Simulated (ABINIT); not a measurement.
Crystal: CaF2.

```
Ca F
1.0
     3.53250    0.00000    0.00000
     0.00000    4.16744    0.00000
     0.00000    0.00000    5.97778
Ca F
2 4
Direct
  0.00000 0.85503 0.20191
  0.00000 0.14497 0.70191
  0.50000 0.91036 0.48008
  0.00000 0.36682 0.35101
  0.00000 0.63318 0.85101
  0.50000 0.08964 0.98008
```

The cell comes from a database or a generator and needn't be the stable form of this composition.

| Quantity | Value |
| --- | --- |
| Program | ABINIT 10.8.3 (patched build) |
| Task | relaxation of cell and atoms |
| Functional | LDA |
| Potentials or basis | JTH PAW LDA v2.0 |
| Cutoff | 626 eV |
| k mesh | 5 × 4 × 3 |
| Occupations | fermi-dirac, width 0.05 eV |
| Spin | no spin polarisation |

At the start: pressure -7.5 GPa; volume 14.67 Å³/atom.

Problem. Where does the relaxation end?

Solution. Over 14 steps the energy falls by 37.3 meV/atom and the volume is 13.21 Å³/atom (-9.9 %); space group Pmc2_1 (No. 26, to 0.05 Å).

The path:
```csv
step,energy change (eV),largest force (eV/Å),pressure (GPa),volume (Å³)
1,0.0000,0.1894,-7.55,88.00
2,-0.0878,0.1442,-6.11,85.99
3,-0.2144,0.0842,1.17,78.68
4,-0.2195,0.0499,-0.20,79.76
5,-0.2205,0.0467,-0.18,79.71
6,-0.2234,0.0280,0.01,79.33
7,-0.2235,0.0260,-0.01,79.34
8,-0.2236,0.0154,-0.05,79.36
9,-0.2236,0.0120,-0.02,79.33
10,-0.2236,0.0123,0.00,79.30
11,-0.2236,0.0126,0.02,79.28
12,-0.2237,0.0100,0.03,79.26
13,-0.2237,0.0057,0.02,79.26
14,-0.2237,0.0062,0.00,79.28
```

Final structure:
```
CELL_PARAMETERS angstrom
3.39229 0.00000 0.00000
0.00000 4.04759 0.00000
0.00000 0.00000 5.77413
ATOMIC_POSITIONS crystal
Ca 0.00000 0.85604 0.20224
Ca 0.00000 0.14396 0.70224
F 0.50000 0.90971 0.47979
F 0.00000 0.36737 0.35097
F 0.00000 0.63263 0.85097
F 0.50000 0.09029 0.97979
```

Time and hardware: the LDA cell relaxation behind this (6 atoms in its input) took 17 min of wall time on one thread of Arm Neoverse V1. The command was `abinit run.abi > log 2>&1`. The host was shared, so the time is rough.
